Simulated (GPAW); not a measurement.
Runs of GPAW 26.7.0 on MoS2. It takes space group P-3m1 (No. 164, trigonal). The conventional cell has a = 3.227 Å, b = 3.227 Å, c = 6.312 Å, α = 90.00°, β = 90.00°, γ = 120.00°. Mo (site symmetry -3m) has 6 S at 2.42 Å as nearest neighbours. S (site symmetry 3m) is surrounded by 3 Mo at 2.42 Å. Measurements of this composition are mostly on another form, of space group No. 194.

```csv
task,level,potentials or basis,spin,cell,k mesh,optimizer,fmax,max steps,convergence,band path,gap on the mesh (eV),pressure (GPa),relaxed volume (Å³/atom),largest force (eV/Å)
relaxation of cell and atoms,LDA,"the program's PAW data sets (release 1.2.1) made for this functional, pw",off,relaxed,9 × 9 × 4,BFGS,0.02 eV/Å,60,density=1e-05 forces=0.0001,-,none,-0.1,16.38,0.02
band structure,PBEsol,"PAW data sets generated in the run's folder for this functional, pw","SOC, no magnetisation",as given,7 × 7 × 3,-,-,-,-,"GMKGALHA,LM,KH",-,(a),-,-
band structure,PBEsol,"PAW data sets generated in the run's folder for this functional, pw",off,as given,9 × 9 × 4,-,-,-,-,"GMKGALHA,LM,KH",-,-3.5,-,0.02
relaxation of cell and atoms,PBEsol,"PAW data sets generated in the run's folder for this functional, pw",off,relaxed,9 × 9 × 4,BFGS,0.02 eV/Å,40,density=1e-05 forces=0.0001,-,none,0.0,17.29,-
```

Alike in all rows: cutoff (eV) 600; smearing fermi-dirac 0.05 eV.

Question: Estimate the missing entries.

Answer: (a) -3.3.

Caveats: this functional lacks dispersion, which binds the layers, so the pressure and a relaxed spacing across them are unreliable (some runs); the real-space grid changes only in steps as the cell moves (some runs); spin-orbit coupling was added after a scalar SCF, so levels and gaps hold it while energy, forces, pressure and moments don't (some runs); this program's spin-orbit splittings come out too wide for heavy elements (some runs).

A k mesh can miss the band edges, and rows without SOC leave out spin-orbit coupling on Mo.

A gap of «none» marks a metal or a gap under the smearing width.

Wall time of the runs with 3 atoms in the input: PBEsol band structure (2 runs), 19 to 25 s each; LDA cell relaxation, 2.6 min; PBEsol cell relaxation, 2.9 min. They ran on one thread of AMD EPYC 9R45 (Zen 5). The times give a sense of scale, and aren't a controlled comparison. The hosts were shared with other jobs, which can slow a run.
